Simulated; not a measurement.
Input and command of a calculation (plane waves; scalar-relativistic PAW potentials unless the input names others):

```yaml
crystal:
  lattice:
    - [-2.458910253, 0.0, 0.0]
    - [-1.2294551265, -2.1294787447, 0.0]
    - [0.0, 0.0, 11.0443044874]
  atoms:
    - { symbol: C, position: [0.6666666667, 0.6666666667, 0.1628512416] }
    - { symbol: C, position: [1.0, 0.0, 0.8144271738] }
    - { symbol: C, position: [0.3333333333, 0.3333333333, 0.4886392077] }
    - { symbol: C, position: [0.6666666667, 0.6666666667, 0.8144800778] }
    - { symbol: C, position: [1.0, 1.0, 0.4886921117] }
    - { symbol: C, position: [0.3333333333, 0.3333333333, 0.1629041456] }
basis:
  ecutwfc: 420
kpoints:
  mp_grid: { grid: [15, 15, 3] }
hamiltonian:
  xc: pbesol
scf:
  occupations: { method: fixed }
  max_iter: 75
output:
  forces: true
  eigenvalues: true
  stress: true
```

```bash
dft run input.yaml --threads 2 --pin off --max-ram 5120MiB --backend cpu --events-out ev --progress --plain --runs-dir out
```

Abridged log:
```
Pseudopotentials: kind: paw
Pseudopotential: C, paw, valence charge 4, recommended cutoff 420 eV (normal)
Functional definition: PBEsol
Crystal: 6 atoms, lattice volume = 57.830 Å³
Basis set: ecut = 420 eV, 1099 PW (Γ), exchange–correlation on 36×36×150 points (8 copies of the dense FFT grid, shifted against one another)
Bands: 18, of which v1, the nominal top of the filled ones, is band 12 counted from 1 (11 counted from 0)
Symmetry: 12 space group operations
Space group: P-3m1 (ITA 164), of the structure as read, at distance tolerance 3.9e-5 Å
k-points: 73 of 675
Initial density: superposition of atomic densities (neutral atoms: chi_scale 0, normalization atom), corrected by the library's trained network
Initial wavefunctions: pseudopotential atomic-orbital guess
Functional: x = pbesol(κ = 0.804, μ = 0.12345679), c = pbesol(β = 0.046)
SCF iter   1: F=—  HF=-1480.141704 eV  |F-HF|=—  |Δ(HF+E_count)|=         —  Δρ=3.64e-3  dr2=4.16e-3  ethr=1.77e-3  ⟨swp⟩=4.7  Hψ=5659  notcnv=0  defer=253
SCF iter   2: F=—  HF=-1480.141933 eV  |F-HF|=—  |Δ(HF+E_count)|=   2.29e-4  Δρ=1.67e-3  dr2=9.90e-4  ethr=1.73e-5  ⟨swp⟩=2.4  Hψ=2813  notcnv=0  defer=289
SCF iter   3: F=—  HF=-1480.142494 eV  |F-HF|=—  |Δ(HF+E_count)|=   5.61e-4  Δρ=7.37e-4  dr2=1.99e-3  ethr=4.13e-6  ⟨swp⟩=2.6  Hψ=2158  notcnv=0  defer=216
automatic band count: iteration 3 solves 17 bands in place of 18: the levels show a gap, and the empty bands left out lie too high to hold charge; the band table lists the bands solved (type scf.n_extra_bands for more)
SCF iter   4: F=—  HF=-1480.142060 eV  |F-HF|=—  |Δ(HF+E_count)|=   4.34e-4  Δρ=1.39e-4  dr2=2.52e-6  ethr=4.13e-6  ⟨swp⟩=2.2  Hψ=1806  notcnv=0  defer=217
SCF iter   5: F=—  HF=-1480.142078 eV  |F-HF|=—  |Δ(HF+E_count)|=   1.83e-5  Δρ=5.59e-5  dr2=4.95e-7  ethr=1.05e-8  ⟨swp⟩=2.0  Hψ=2087  notcnv=0  defer=133
SCF iter   6: F=—  HF=-1480.142079 eV  |F-HF|=—  |Δ(HF+E_count)|=   1.45e-6  Δρ=1.55e-5  dr2=1.20e-7  ethr=4.17e-10  ⟨swp⟩=10.7  Hψ=7371  notcnv=0
SCF iter   7: F=-1480.142079 eV  HF=-1480.142079 eV  |F-HF|=2.40e-9  |Δ(HF+E_count)|=   1.23e-8  Δρ=2.00e-6  dr2=1.40e-9  ethr=4.17e-10  ⟨swp⟩=4.0  Hψ=4007  notcnv=0
SCF 1 converged in 7 iterations: F = -1480.142079 eV  dr2 = 1.40e-9
SCF converged after 7 iterations
Free energy (F): -1480.142079 eV
Harris-Foulkes:  -1480.142079 eV  (|F-HF|=2.40e-9)
Internal energy: -1480.142079 eV  (E = F + TS)
E sigma→0 (E₀):  -1480.142079 eV
Fermi energy:    5.837218 eV
--- Forces (eV/Å), atoms counted from 1 ---
  atom   1  C      0.00000000     0.00000000    -0.00456544
  atom   2  C      0.00000000     0.00000000     0.00567316
  atom   3  C      0.00000000     0.00000000    -0.00195801
  atom   4  C      0.00000000     0.00000000     0.00456544
  atom   5  C      0.00000000     0.00000000     0.00195801
  atom   6  C      0.00000000     0.00000000    -0.00567316
--- Stress (GPa, compression-positive) ---
        0.021564       0.000000       0.000000
        0.000000       0.021564       0.000000
        0.000000       0.000000      -0.108158
  P = ⅓ Tr σ = -0.0217 GPa (-0.217 kbar)
```

One setting here is unusual or wrong in general: fixed occupations typed without regard to the gap (scf.occupations: {"method": "gaussian", "width": 0.05} → {"method": "fixed"}). For this cell it did little harm to the result: the run converged in 7 SCF iterations (reference: 7) with an energy at zero smearing within 0.01 meV/atom of the reference's, pressure -0.02 GPa, largest force 0.006 eV/Å, gap on the mesh 0.28 eV. A reference run from the same start on usual settings converged with pressure -0.02 GPa, largest force 0.006 eV/Å, gap on the mesh 0.28 eV.

The run took 1.9 s on 2 threads of Arm Neoverse V2, with other jobs on the host, peak memory 0.32 GiB.